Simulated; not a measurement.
The system is MnSe.

```
Se Mn
1.0
     0.00000    2.73429    2.73429
     2.73429    0.00000    2.73429
     2.73429    2.73429    0.00000
Se Mn
1 1
Direct
  0.50000 0.50000 0.50000
  0.00000 0.00000 0.00000
```

The cell is a database's computed one.

Base run:

- Program: an electronic-structure code
- Functional: PBEsol
- Potentials or basis: all-electron LAPW, scalar-relativistic
- Cutoff: 232 eV
- Density cutoff: 927 eV
- Basis error allowed: 0.001 eV/atom
- k mesh: 8 × 8 × 8
- Occupations: fermi-dirac, width 0.05 eV
- Spin: collinear spin, ferromagnetic start
- Starting moments: [0.0, 4.0] μB

Its results: pressure -6.2 GPa; net moment 4.69 μB per cell; site moments Se +0.12; Mn +4.40 μB.

Problem. The run is repeated on the same cell with these changes: functional from PBEsol to LDA. What comes out?

Solution. Pressure -9.2 GPa; net moment 4.65 μB per cell; site moments Se +0.14; Mn +4.34 μB.

LDA binds more tightly than PBEsol, so the same cell stands under less pressure.

Caveats: a cell with one magnetic atom can't hold antiferromagnetic order, which such compounds often take.

Not every run made on this cell is shown here.

Wall times with 2 atoms in the input: PBEsol single point, 8.7 s on 2 threads of Arm Neoverse V2; LDA band structure, 24 s on 2 threads of Intel Xeon Platinum 8259CL (Skylake/Cascade Lake). Each time covers all that its run computed. The hosts were shared with other jobs. The program was a development build.
